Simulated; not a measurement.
Relaxed bulk SiO2:

```cif
data_structure
_symmetry_space_group_name_H-M 'I-42d'
_symmetry_Int_Tables_number 122
_cell_length_a 5.0267
_cell_length_b 5.0267
_cell_length_c 7.3788
_cell_angle_alpha 90.000
_cell_angle_beta 90.000
_cell_angle_gamma 90.000
_cell_volume 186.45
loop_
_atom_site_label
_atom_site_type_symbol
_atom_site_symmetry_multiplicity
_atom_site_Wyckoff_symbol
_atom_site_fract_x
_atom_site_fract_y
_atom_site_fract_z
_atom_site_occupancy
Si1 Si 4 a 0.00000 0.00000 0.00000 1
O1 O 8 d 0.25000 0.59201 0.37500 1
```

Miller indices refer to the conventional cell of I-42d (No. 122), a = 5.027 Å, b = 5.027 Å, c = 7.379 Å, α = 90.00°, β = 90.00°, γ = 90.00°. The bulk's gap is 5.73 eV.

The (101) slab of 13 planes, 12.5 Å thick with 15 Å of vacuum as cut; outer planes O (top) and O (bottom).

All numbers below come from an electronic-structure code, DFT PBE, scalar-relativistic, plane waves, PAW. Plane waves to 420 eV, a k mesh through Γ of 6×6×1 on the computed 19-atom cell and Gaussian smearing (0.05 eV); no spin polarisation. The cell repeats along c with a dipole correction in the vacuum.

The slab isn't stoichiometric (Si6O13), so its surface energy depends on the chemical potentials; it is given with the excess atoms taken from the element's standard state, a limit at which the compound may itself be unstable, so the figure can be too low. This cut of an insulator is polar or leaves open shells, so the slab is metallic here; real surfaces compensate by reconstruction or adsorbates.

With the atoms at the bulk's places:

```
Surface energy with the excess atoms taken from the elements : 1.77 J/m²
Gap of the slab on the mesh                                  : none (metal or semimetal)
Work function                                                : 9.33 eV
```

(1) What changes when all atoms relax within this surface cell and its symmetry?

Spin polarisation was left out, and a magnetic state may lie lower.

Answers

(1) The energy falls by 0.023 J/m² a face, and the largest move is 0.33 Å.

```
Surface energy with the excess atoms taken from the elements : 1.74 J/m²
Gap of the slab on the mesh                                  : none (metal or semimetal)
Work function                                                : 9.33 eV
```

```
plane (bottom to top) atoms spacing to next, bulk (Å) relaxed (Å) change (%) rumpling (Å)
                    1      O                      1.626        1.804       +10.9         0.000
                    2    SiO                      0.451        0.383       -15.1         0.408
                    3      O                      0.451        0.355       -21.3         0.000
                    4    SiO                      1.626        1.771        +8.9         0.325
                    5      O                      1.626        1.618        -0.5         0.000
                    6    SiO                      0.451        0.453        +0.5         0.132
                    7      O                      0.451        0.453        +0.6         0.000
                    8    SiO                      1.626        1.618        -0.5         0.132
                    9      O                      1.626        1.771        +8.9         0.000
                   10    SiO                      0.451        0.355       -21.2         0.325
                   11      O                      0.451        0.382       -15.2         0.000
                   12    SiO                      1.626        1.804       +10.9         0.408
                   13      O                                                             0.000
```

The reference crystal is a form of SiO2, which isn't its usual structure.

Timing: 5 of the runs behind this (inputs of 2 to 19 atoms) needed 1.4 s to 15 min of wall time each (median 39 s), on 1 to 2 threads of Arm Neoverse V1 (where recorded). For example: PBE cell relaxation (6 atoms), 17 s on one thread; PBE single point (19 atoms), 2.5 min on 2 threads; PBE relaxation (19 atoms), 15 min on 2 threads. Launch command of the longest: `dft run input.yaml --threads 2 --pin off --max-ram 5120MiB --backend cpu --events-out ev --progress --plain --runs-dir out`. This isn't a like-for-like benchmark. Some hosts were shared, and the program was a development build.
